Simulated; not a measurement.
**InTe(100) (Pm-3m bulk, slab 12 Å thick): simulated STM**

Aim: relax InTe(100) (Pm-3m bulk, slab 12 Å thick), then simulate its STM images at several biases.

Method: DFT PBE, scalar-relativistic, plane waves, PAW.

**1. The structure to begin with**

It takes space group P4/mmm (No. 123, tetragonal). Conventional cell: a = 3.610 Å, b = 3.610 Å, c = 27.830 Å, α = 90.00°, β = 90.00°, γ = 90.00°. In (site symmetry 4mm) has 4 Te at 3.13 Å as nearest neighbours. Te (site symmetry 4mm) is surrounded by 8 In at 3.13 Å. In (site symmetry 4mm) has 8 Te at 3.13 Å as nearest neighbours. Around Te (site symmetry 4/mmm) lie 8 In at 3.13 Å.

Structure file:

```xyz
7
Lattice="3.6100 0.0000 0.0000 0.0000 3.6100 0.0000 0.0000 0.0000 27.8300" Properties=species:S:1:pos:R:3 pbc="T T T"
In    0.0000    0.0000    8.5000
Te    1.8050    1.8050   10.3050
In    0.0000    0.0000   12.1100
Te    1.8050    1.8050   13.9150
In    0.0000    0.0000   15.7200
Te    1.8050    1.8050   17.5250
In    0.0000    0.0000   19.3300
```

Slab cut from the bulk at the bulk's listed lattice constants, lower half held.

**2. Relaxing the atoms**

Input file input.yaml:

```yaml
crystal:
  lattice:
    - [3.61, 0.0, 0.0]
    - [0.0, 3.61, 0.0]
    - [0.0, 0.0, 27.8299998788]
  atoms:
    - { symbol: In, position: [0.0, 0.0, 0.3054258008] }
    - { symbol: Te, position: [0.5, 0.5, 0.3702838638] }
    - { symbol: In, position: [0.0, 0.0, 0.4351419371] }
    - { symbol: Te, position: [0.5, 0.5, 0.5] }
    - { symbol: In, position: [0.0, 0.0, 0.5648580629] }
    - { symbol: Te, position: [0.5, 0.5, 0.6297161362] }
    - { symbol: In, position: [0.0, 0.0, 0.6945741992] }
basis:
  ecutwfc: 420
  fft_grid_basis: typed
kpoints:
  mp_grid: { grid: [7, 7, 1] }
hamiltonian:
  xc: pbe
scf:
  occupations: { method: gaussian, width: 0.05 }
output:
  forces: true
  eigenvalues: true
efield:
  axis: 3
  dipole_correction: true
  ramp_width: 0.04
relax:
  adjacent_minimum: "off"
  f_tol: 0.04
  max_steps: 40
  constraints: [{ sites: [0, 1, 2] }]
```

On the command line:

```bash
$ dft run input.yaml --threads 1 --pin off --max-ram 2211MiB --backend cpu --events-out ev --progress --plain --runs-dir out
```

Log, cut to the lines that bear on the results:

```text
Warning: RAYON_NUM_THREADS=1 ignored (pool sized by the plan → 1); use --threads N
[...]
Pseudopotentials: kind: paw
Pseudopotential: In, paw, valence charge 13, recommended cutoff 420 eV (normal), In.paw
Pseudopotential: Te, paw, valence charge 16, recommended cutoff 420 eV (normal), Te.paw
Functional definition: PBE
[...]
Crystal: 7 atoms, lattice volume = 362.683 Å³
Basis set: ecut = 420 eV, 7045 PW (Γ), exchange–correlation on 50×50×384 points (8 copies of the dense FFT grid, shifted against one another)
Bands: 60, of which v1, the nominal top of the filled ones, is band 50 counted from 1 (49 counted from 0)
Symmetry: 8 space group operations
k-points: 10 of 49
[...]
SCF iter   1: F=—  HF=-43330.428579 eV  |F-HF|=—  |Δ(HF+E_count)|=         —  Δρ=2.09e-3  dr2=7.79e-2  ethr=1.77e-3  p=0.000 e·Å  D=1.63e-13 V/Å  ΔV_dip=-0.00 eV  dr2_dipole=1.50e-6  V_vac-E_F(+/−)=4.02/4.02 eV  ⟨swp⟩=9.2  Hψ=2629  notcnv=0  defer=7
[...]
relax step   1: F+E_penalty+E_count = -43330.41300467 eV  Δ(F+E_penalty+E_count) = +0.000e0 eV  max|allowed force component| = 8.158e-1 eV/Å  Δτ_max = 0.0000 Å  (6 SCF iters, dr2 threshold 4.00e-5 eV, accepted)
[...]
relax step   3: F+E_penalty+E_count = -43330.73800900 eV  Δ(F+E_penalty+E_count) = -1.546e-1 eV  max|allowed force component| = 3.790e-1 eV/Å  Δτ_max = 0.1949 Å  (6 SCF iters, dr2 threshold 1.82e-5 eV, accepted)
[...]
SCF converged after 9 iterations
Free energy (F): -43331.108082 eV
[...]
E sigma→0 (E₀):  -43331.104983 eV
Entropy (-TS):   -0.006197 eV (-0.885 meV/atom)
Fermi energy:    3.593634 eV
Dipole field:    D = 0.005990 V/Å  (p = 0.012007 e·Å, saw-weighted, corrected)
Work function:   Φ+ = 4.0424 eV   Φ− = 4.2091 eV
Levels:          The Fermi level and band energies are counted from a zero that moves with the ramp; work functions are not
[...]
--- Forces (eV/Å), atoms counted from 1 ---
  atom   1  In     0.00000000     0.00000000    -0.76482615
  atom   2  Te    -0.00000000     0.00000000    -0.06816198
  atom   3  In    -0.00000000     0.00000000     0.83070066
  atom   4  Te     0.00000000     0.00000000    -0.00103357
  atom   5  In     0.00000000     0.00000000    -0.00757618
  atom   6  Te     0.00000000     0.00000000     0.02370919
  atom   7  In     0.00000000     0.00000000    -0.01281227
[...]
--- Band table (eV; the first three rows and the last of 10) ---
[...]
--- Relaxed structure (9 steps of the walk, 9 accepted, 0 SCFs on fresh bases) ---
  F+E_penalty+E_count = -43331.10808169 eV   max|allowed force component| = 2.371e-2 eV/Å
  atoms:
    - { symbol: In, position: [0.0, 0.0, 0.3054258008] }
    - { symbol: Te, position: [0.5, 0.5, 0.3702838638] }
    - { symbol: In, position: [0.0, 0.0, 0.4351419371] }
    - { symbol: Te, position: [0.5, 0.5, 0.5191189832056138] }
    - { symbol: In, position: [-2.4590951073157664e-34, 0.0, 0.5937201309540713] }
    - { symbol: Te, position: [0.5, 0.5, 0.675081196884061] }
    - { symbol: In, position: [-1.9005887609084566e-34, 0.0, 0.7486139963866691] }
```

Wall time 3.3 min (1 thread of Intel Xeon Platinum 8259CL at 2.50GHz (Skylake/Cascade Lake), shared host); peak memory 0.72 GiB.

Step by step:

```
step  energy from step 1 (eV/cell)  largest force component (eV/Å)
   1                        0.0000                          0.8158
   2                       -0.1704                          0.5403
   3                       -0.3250                          0.3790
   4                       -0.4564                          0.2500
   5                       -0.5426                          0.2022
   6                       -0.6096                          0.1495
   7                       -0.6591                          0.0770
   8                       -0.6905                          0.0310
   9                       -0.6951                          0.0237
```

Step 1 is the start.

The cell repeats along c, and a dipole correction in the vacuum removes the field between the copies.

Atoms 1, 2, 3 (counted from 1; the input counts from 0) are held at their places.

From the log: work function 4.04 eV (top face), 4.21 eV (bottom face); dipole along +c 0.012 e·Å per cell.

**3. Densities by energy window**

The windows are in eV from the zero of bias; a denser mesh resolves them.

Input file input.yaml:

```yaml
crystal:
  lattice:
    - [3.61, 0.0, 0.0]
    - [0.0, 3.61, 0.0]
    - [0.0, 0.0, 27.8299998788]
  atoms:
    - { symbol: In, position: [0.0, 0.0, 0.3054258008] }
    - { symbol: Te, position: [0.5, 0.5, 0.3702838638] }
    - { symbol: In, position: [0.0, 0.0, 0.4351419371] }
    - { symbol: Te, position: [0.5, 0.5, 0.5191189832] }
    - { symbol: In, position: [0.0, 0.0, 0.593720131] }
    - { symbol: Te, position: [0.5, 0.5, 0.6750811969] }
    - { symbol: In, position: [0.0, 0.0, 0.7486139964] }
basis:
  ecutwfc: 420
  fft_grid_basis: typed
kpoints:
  mp_grid: { grid: [14, 14, 1] }
hamiltonian:
  xc: pbe
scf:
  occupations: { method: gaussian, width: 0.05 }
output:
  forces: true
  eigenvalues: true
  band_densities:
    - { e_range: [-2.0, -1.0] }
    - { e_range: [-1.0, -0.5] }
    - { e_range: [-0.5, -0.25] }
    - { e_range: [-0.25, 0.0] }
    - { e_range: [0.0, 0.25] }
    - { e_range: [0.25, 0.5] }
    - { e_range: [0.5, 1.0] }
    - { e_range: [1.0, 1.5] }
  band_residual_tolerance: 1.0e-05
  write_potential: true
  elf: true
  write_density: true
  volumetric_format: npy
efield:
  axis: 3
  dipole_correction: true
  ramp_width: 0.04
checkpoint:
  read: start.run
  write: ck
  compress: false
  write_wavefunctions: false
  write_every: 100000
```

On the command line:

```bash
$ dft run input.yaml --threads 1 --pin off --max-ram 2211MiB --backend cpu --events-out ev --progress --plain --runs-dir out
```

Log:

```text
Warning: RAYON_NUM_THREADS=1 ignored (pool sized by the plan → 1); use --threads N
Engine: dft, x86_64-unknown-linux-gnu
Pseudopotentials: kind: paw
Pseudopotential: In, paw, valence charge 13, recommended cutoff 420 eV (normal), In.paw
Pseudopotential: Te, paw, valence charge 16, recommended cutoff 420 eV (normal), Te.paw
Functional definition: PBE
  parameter kappa = 0.804
  parameter beta = 0.06672455060314922
  exchange = pbe_x(kappa = kappa, mu = beta*pi^2/3)
  correlation = pbe_c(beta = beta)
Crystal: 7 atoms, lattice volume = 362.683 Å³
Basis set: ecut = 420 eV, 7045 PW (Γ), exchange–correlation on 50×50×384 points (8 copies of the dense FFT grid, shifted against one another)
Bands: 60, of which v1, the nominal top of the filled ones, is band 50 counted from 1 (49 counted from 0)
Symmetry: 8 space group operations
Space group: P4mm (ITA 99), of the structure as read, at distance tolerance 7.1e-5 Å
k-points: 36 of 196
Non-local potential: In, projectors of the file, l = 0: 2, l = 1: 2, l = 2: 2, l = 3: 2
Non-local potential: Te, projectors of the file, l = 0: 2, l = 1: 2, l = 2: 2, l = 3: 2
PAW form: soft (Blöchl's): semilocal exchange-correlation on the pseudo side does not see the compensation charge
PAW one-centre angular grid: In, 590 points (default); XC on 64 Gauss nodes
PAW one-centre angular grid: Te, 590 points (default); XC on 64 Gauss nodes
Initial density: read from a saved state, or passed on in memory by an earlier SCF of this step, an earlier step, the calling program or the single point that the run made first
Stability of the state it starts from, as read at its close in the unpolarized treatment: not read negative (Ritz values of 1 − χ₀K, real part plus size of imaginary part, from 1.1 to 1.1, by its mixing steps under the symmetry group of the SCF that read it)
Initial wavefunctions: pseudopotential atomic-orbital guess
Functional: x = pbe(κ = 0.804, μ = 0.2195149727645171), c = pbe(β = 0.06672455060314922)
iter 1 solved again at ethr=8.60e-5 eV; its pass at ethr=3.10e-3 eV (dr2=8.60e-2 eV) is discarded
SCF iter   1: F=—  HF=-43331.047638 eV  |F-HF|=—  |Δ(HF+E_count)|=         —  Δρ=1.14e-3  dr2=8.83e-2  ethr=8.60e-5  p=0.012 e·Å  D=5.90e-3 V/Å  ΔV_dip=-0.16 eV  dr2_dipole=3.68e-2  V_vac-E_F(+/−)=3.96/4.13 eV  ⟨swp⟩=2.8  Hψ=11490  notcnv=0
efield: sawtooth ramp at fractional position 0.9800 (handed on by an earlier solve), width 0.0400; the density the first Hamiltonian is built on has a dipole p = 0.012 e·Å; the dipole correction subtracts the counter field D = 5.90e-3 V/Å, which shifts the + side's vacuum level by -0.16 eV against the − side's; the planar-averaged density in the ramp window peaks in size at 2.5e-6 e/Å³
preconditioner: auto → LDOS  [metal: Δε(μ)=0.031 eV  Ē_g=12.984 eV  σ=0.050 eV  W_gap=0.33  n_scr=62 (ndim 8)  ℏωp=16.3 eV  f_vac=0.436  D(μ)=3.51/eV (n_scr^D=10)  β→1.0]
SCF iter   2: F=—  HF=-43331.043407 eV  |F-HF|=—  |Δ(HF+E_count)|=   4.23e-3  Δρ=3.71e-4  dr2=3.57e-3  ethr=8.60e-5  p=0.012 e·Å  D=6.05e-3 V/Å  ΔV_dip=-0.17 eV  dr2_dipole=2.77e-3  V_vac-E_F(+/−)=3.98/4.15 eV  ⟨swp⟩=1.7  Hψ=2264  notcnv=0
SCF iter   3: F=—  HF=-43331.043437 eV  |F-HF|=—  |Δ(HF+E_count)|=   2.95e-5  Δρ=3.34e-4  dr2=1.71e-3  ethr=3.57e-6  p=0.017 e·Å  D=8.64e-3 V/Å  ΔV_dip=-0.24 eV  dr2_dipole=5.35e-6  V_vac-E_F(+/−)=3.95/4.19 eV  ⟨swp⟩=2.0  Hψ=3551  notcnv=0
SCF iter   4: F=—  HF=-43331.043196 eV  |F-HF|=—  |Δ(HF+E_count)|=   2.41e-4  Δρ=9.02e-5  dr2=1.17e-4  ethr=1.71e-6  p=0.015 e·Å  D=7.56e-3 V/Å  ΔV_dip=-0.21 eV  dr2_dipole=7.68e-5  V_vac-E_F(+/−)=3.97/4.18 eV  ⟨swp⟩=2.0  Hψ=3535  notcnv=0
SCF iter   5: F=—  HF=-43331.043176 eV  |F-HF|=—  |Δ(HF+E_count)|=   2.05e-5  Δρ=2.04e-5  dr2=7.44e-6  ethr=1.17e-7  p=0.016 e·Å  D=7.91e-3 V/Å  ΔV_dip=-0.22 eV  dr2_dipole=1.07e-7  V_vac-E_F(+/−)=3.96/4.18 eV  ⟨swp⟩=2.0  Hψ=3408  notcnv=0
SCF iter   6: F=—  HF=-43331.043150 eV  |F-HF|=—  |Δ(HF+E_count)|=   2.53e-5  Δρ=1.02e-5  dr2=9.33e-7  ethr=7.44e-9  p=0.016 e·Å  D=7.87e-3 V/Å  ΔV_dip=-0.22 eV  dr2_dipole=3.56e-9  V_vac-E_F(+/−)=3.96/4.18 eV  ⟨swp⟩=2.0  Hψ=3187  notcnv=0
SCF iter   7: F=-43331.043150 eV  HF=-43331.043150 eV  |F-HF|=6.19e-9  |Δ(HF+E_count)|=   6.29e-9  Δρ=2.93e-6  dr2=3.96e-8  ethr=1.00e-10  p=0.016 e·Å  D=7.88e-3 V/Å  ΔV_dip=-0.22 eV  dr2_dipole=3.59e-9  V_vac-E_F(+/−)=3.96/4.18 eV  ⟨swp⟩=17.9  Hψ=19484  notcnv=0
SCF 1 converged in 7 iterations: F = -43331.043150 eV  dr2 = 3.96e-8
NSCF: frozen V_eff on 9 k-points
efield: sawtooth ramp at fractional position 0.9800 (kept from the solve that this one continues, or follows in the run), width 0.0400; the density the first Hamiltonian is built on has a dipole p = 0.016 e·Å; the dipole correction subtracts the counter field D = 7.88e-3 V/Å, which shifts the + side's vacuum level by -0.22 eV against the − side's; the planar-averaged density in the ramp window peaks in size at 2.6e-6 e/Å³
WARN: The output density's exchange-correlation potential varies sharply where the density is thin. Do not read a vacuum level from v_tot or v_xc, or from such a field of the output density. On a cell that repeats whose density bears no net charge and no dipole along the vacuum's axis use v_es (v_loc + v_h of the components); under efield.dipole_correction with no amplitude use v_es + v_field, which holds any external_charges[].barrier, or the levels of the report's work_function block, which leave it out; under a non-zero efield.amplitude the vacuum is tilted and has no level; on a cell that repeats and bears such a dipole with no correction it is tilted too, and efield.dipole_correction with no amplitude gives each side of its ramp a level where efield: is served; in a cell that repeats whose density bears a net charge (total_charge, or a fill off its count) it is curved and has none; of a slab under crystal.periodic whose density bears no net charge use v_es, which has a level on each side, short of where the two are joined; of another it falls or rises all the way out and has none; of a slab beside external_charges read slab_vacuum_level instead, which it has where they leave it neutral. The grid or the basis barely resolves most such structure, and the values can differ between equally converged runs; as a rule a tighter scf.convergence.dr2_threshold does not remove it. Where the density itself ripples (under the LDA too) a higher basis.ecutwfc lessens it. The files hold the spikes' plane waves up to the density's cutoff. Files: v_tot_of_output_density and the like, and their columns of v_z.tsv (output.write_potential); v_xc_of_output_density and the like, and their columns of v_comp_z.tsv (output.write_potential_components). Measured: with its Gaussian average of σ = 0.25 Å subtracted twice, the exchange-correlation potential is over 0.1 eV at 221 of the grid points where the equally averaged density (valence and model cores) is under 1e-3 e/Å³, and 0.348 eV at the most among them, at an averaged density of 2.0e-8 e/Å³. The input density's (outcome.potential() and, of a run that writes arrays, v_tot and v_xc) is over 0.1 eV, so measured, at 13 points of its own thin density, 0.132 eV at the most. See output.write_potential in the manual, Limitations
SCF converged after 7 iterations
Free energy (F): -43331.043150 eV
Harris-Foulkes:  -43331.043150 eV  (|F-HF|=6.19e-9)
Internal energy: -43331.038570 eV  (E = F + TS)
E sigma→0 (E₀):  -43331.040860 eV
Entropy (-TS):   -0.004580 eV (-0.654 meV/atom)
Fermi energy:    3.660964 eV
Dipole field:    D = 0.007821 V/Å  (p = 0.015677 e·Å, saw-weighted, corrected)
Work function:   Φ+ = 3.9628 eV   Φ− = 4.1805 eV
Levels:          The Fermi level and band energies are counted from a zero that moves with the ramp; work functions are not
--- Per-component energies (eV) ---
  E_band       = -1458.484327
  E_kinetic    = 1506.487550
  E_local      = -83590.427326  (includes V_loc(G=0)·N_el)
  E_nonlocal   = 533.683653
  E_hartree    = 41566.655517
  E_xc         = -1239.207363
  E_vxc        = -714.683615  (∫ρ·V_xc dr)
  E_paw        = -30590.011297  (= ΣΔE_a)
  E_vpaw       = -2326.396503  (= ΣTr[D̂ρ^β])
  E_aug_tail   = -0.000503  (compensation charges beyond the density's cutoff)
  E_efield     = 0.000061  (sawtooth field / dipole correction)
  E_vefield    = -0.459045  (∫n·V_field dr)
  E_ewald      = 28481.781137
  E_smearing   = -0.004580  (= −TS)
  E_closure    = 0.000000  (closes the sum)
  Σ components = -43331.043150   (vs F -43331.043150, Δ=0.00e0)
--- Forces (eV/Å), atoms counted from 1 ---
  atom   1  In     0.00000000     0.00000000    -0.73490536
  atom   2  Te    -0.00000000     0.00000000    -0.10065566
  atom   3  In    -0.00000000     0.00000000     0.68516916
  atom   4  Te    -0.00000000     0.00000000     0.02822296
  atom   5  In    -0.00000000     0.00000000    -0.00012921
  atom   6  Te     0.00000000     0.00000000     0.11526389
  atom   7  In    -0.00000000     0.00000000     0.00703860
  max |Σ_I F_I| component: 4.37e-6 eV/Å
--- Band table (eV; the first three rows and the last of 36) ---
  k-point 0: bands = ["-33.2160", "-33.2058", "-33.2036", "-33.2006", "-33.1936", "-33.1921", "-33.1917", "-33.1917", "-33.1908", "-33.1908", "-33.1745", "-33.1745", "-33.1734", "-33.1675", "-33.1618", "-10.9435", "-10.8733", "-10.8561", "-10.8401", "-10.8284", "-10.8235", "-10.7760", "-10.7760", "-10.7639", "-10.7423", "-10.7384", "-10.7384", "-10.7329", "-10.6929", "-10.6895", "-10.6895", "-10.6790", "-10.6703", "-10.6703", "-10.6466", "-9.2337", "-8.6538", "-8.3207", "-3.7084", "-3.0298", "-1.6856", "-0.2934", "1.6340", "2.7363", "2.7363", "3.1465", "3.3374", "3.3374", "3.7615", "3.7615", "4.1885", "5.3763", "6.5165", "7.2767", "7.5047", "7.9046", "8.0962", "8.2667", "8.2783", "8.2783"]
  k-point 1: bands = ["-33.2155", "-33.2060", "-33.2031", "-33.2004", "-33.1934", "-33.1923", "-33.1918", "-33.1916", "-33.1910", "-33.1908", "-33.1747", "-33.1745", "-33.1728", "-33.1673", "-33.1620", "-10.9380", "-10.8678", "-10.8506", "-10.8374", "-10.8229", "-10.8208", "-10.7814", "-10.7757", "-10.7665", "-10.7508", "-10.7393", "-10.7377", "-10.7300", "-10.6959", "-10.6938", "-10.6892", "-10.6818", "-10.6764", "-10.6699", "-10.6493", "-9.1752", "-8.6060", "-8.2719", "-3.6477", "-2.9740", "-1.6514", "-0.3462", "1.5565", "2.3554", "2.6357", "2.7868", "3.0864", "3.3821", "3.6253", "3.7965", "4.5011", "5.7502", "6.2201", "7.2509", "7.5757", "7.7177", "8.1280", "8.3134", "8.3417", "8.4015"]
  k-point 2: bands = ["-33.2140", "-33.2064", "-33.2017", "-33.1999", "-33.1928", "-33.1927", "-33.1924", "-33.1916", "-33.1916", "-33.1908", "-33.1752", "-33.1745", "-33.1712", "-33.1668", "-33.1626", "-10.9239", "-10.8549", "-10.8367", "-10.8288", "-10.8110", "-10.8087", "-10.7962", "-10.7830", "-10.7758", "-10.7726", "-10.7359", "-10.7303", "-10.7208", "-10.7053", "-10.7043", "-10.6923", "-10.6904", "-10.6875", "-10.6687", "-10.6570", "-9.0063", "-8.4662", "-8.1302", "-3.4653", "-2.8086", "-1.5706", "-0.6006", "1.0869", "1.8488", "1.9925", "2.2921", "2.9344", "3.5123", "3.7605", "3.8977", "4.4590", "5.7977", "6.1266", "6.7361", "7.5563", "7.6737", "7.9287", "8.3701", "8.5290", "8.5366"]
  k-point 35: bands = ["-33.2131", "-33.1995", "-33.1951", "-33.1951", "-33.1946", "-33.1946", "-33.1941", "-33.1925", "-33.1859", "-33.1816", "-33.1779", "-33.1779", "-33.1701", "-33.1598", "-33.1502", "-10.9195", "-10.9098", "-10.8377", "-10.8345", "-10.8345", "-10.8192", "-10.8192", "-10.8069", "-10.7467", "-10.7448", "-10.7448", "-10.7325", "-10.7325", "-10.7325", "-10.6988", "-10.6420", "-10.6305", "-10.6173", "-10.6045", "-10.5800", "-6.4736", "-6.3018", "-6.2182", "-1.1117", "-1.1117", "-0.4692", "-0.4692", "-0.0684", "0.1315", "0.1315", "0.6160", "1.1735", "1.5334", "1.5810", "2.0839", "2.8877", "3.3722", "3.3722", "4.1412", "4.1412", "4.4080", "5.4903", "5.6176", "5.6176", "6.9972"]
--- Band densities, each state counted as filled ---
  window                                       electrons  max residual (eV)  cut levels
  e_range: [-2, -1]                             4.724490             3.3e-9           0
  e_range: [-1, -0.5]                           1.673469             3.4e-9           0
  e_range: [-0.5, -0.25]                        1.040816             3.5e-9           0
  e_range: [-0.25, 0]                           0.816327             3.2e-9           0
  e_range: [0, 0.25]                            0.918367             3.0e-6           0
  e_range: [0.25, 0.5]                          0.877551             3.1e-6           0
  e_range: [0.5, 1]                             1.448980             3.0e-6           0
  e_range: [1, 1.5]                             1.734694             3.4e-6           0
```

Wall time 1.8 min (1 thread of Intel Xeon Platinum 8259CL at 2.50GHz (Skylake/Cascade Lake), shared host); peak memory 0.96 GiB.

This gives work function 3.96 eV (top face), 4.18 eV (bottom face); dipole along +c 0.016 e·Å per cell.

band_densities.tsv:

```
# window	n_electrons	max_residual_ev	n_cut_levels
# fermi_ev = 3.660964
# range_zeros_ev = 3.660964
# range_zeros_ev: from where a range's energies are measured, in spin up and in spin down where the run solves two channels
e_range_-2_-1	4.724490	3.313e-9	0
e_range_-1_-0.5	1.673469	3.435e-9	0
e_range_-0.5_-0.25	1.040816	3.490e-9	0
e_range_-0.25_0	0.816327	3.162e-9	0
e_range_0_0.25	0.918367	3.014e-6	0
e_range_0.25_0.5	0.877551	3.113e-6	0
e_range_0.5_1	1.448980	2.966e-6	0
e_range_1_1.5	1.734694	3.398e-6	0
```

(Continued in part 2 of 2.)
